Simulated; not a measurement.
**Migration of N in AlRu**

All numbers below come from DFT PBEsol, scalar-relativistic, plane waves, PAW. (420 eV cutoff, 4×4×4 k-mesh, shifted by half a step, Gaussian smearing of 0.10 eV, no spin polarisation)

Host crystal, relaxed:

```yaml
crystal:
  lattice:
    - [2.97631, 0.00000, 0.00000]
    - [0.00000, 2.97631, 0.00000]
    - [0.00000, 0.00000, 2.97631]
  atoms:
    - { symbol: Al, position: [0.00000, 0.00000, 0.00000] }
    - { symbol: Ru, position: [0.50000, 0.50000, 0.50000] }
```

In a supercell of 16 host sites, interstitial N hops to an equivalent place, moving 2.10 Å between the relaxed ends. Climbing-image nudged elastic band at fixed cell with images 0 (start) to 4 (end), the path measured over all atoms, converged to 0.05 eV/Å; the order of the saddle wasn't checked, and the small cell leaves errors of about a tenth of an eV.

Supercell rows in host cell vectors: 0 2 0; 0 0 2; 2 0 0. N was set at (0.000, 0.250, 0.500) of the host cell.

At the relaxed start N has 2 Al at 1.78 Å, 4 Ru at 2.10 Å.

A cell with an odd number of electrons and no spin polarisation is a metal by construction and may be lower with spin.

(1) What barrier does the band give, and what surrounds the atom at the top?

## Answers

(1) 2.06 eV at image 2, where N has 1 Al at 1.75 Å, 2 Ru at 1.85 Å, 2 Al at 2.25 Å.

Cost: 1 run of about 13 core-minutes, on Oxide Virtual Turin-like Processor (Zen 5) (shared hosts).